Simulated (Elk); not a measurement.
## MgS (Niningerite) in Elk: the effect of volume scale

MgS (Niningerite):

```
S Mg
1.0
     0.00000    2.46446    2.46446
     2.46446    0.00000    2.46446
     2.46446    2.46446    0.00000
S Mg
1 1
Direct
  0.50000 0.50000 0.50000
  0.00000 0.00000 0.00000
```

The cell isn't the ideal one: volume scaled by 0.85.

Alike in all runs:

| Property | Result |
| --- | --- |
| Program | Elk 11.2.3 (patched build) |
| Task | band structure |
| Functional | PBEsol |
| Potentials or basis | APW+lo |
| rgkmax | 8 |
| k mesh | 9 × 9 × 9 |
| Occupations | fermi-dirac, width 0.05 eV |
| Spin | no spin polarisation |

```csv
volume scale,gap on the mesh (eV)
0.85,?
0.9,3.05
0.95,2.94
1,2.84
1.05,2.74
1.1,2.64
```

Question: What does the run with volume scale 0.85 give?

Answer: gap on the mesh 3.15 eV.

Worked out: A straight line through the other rows of the gap on the mesh, of slope -2.04 eV per unit of volume scale, extrapolates to 3.15 eV, against the run's 3.15.

Caveats: the mesh misses the band edges, which the band path finds closer together.

Run times: 6 timed runs behind this (PBEsol band structure; inputs of 2 atoms) took 11 to 13 s of wall time each (median 11 s), on 2 threads of Arm Neoverse V1. Launch command: `OMP_NUM_THREADS=2 elk`. The hosts were shared with other jobs, which can slow a run.
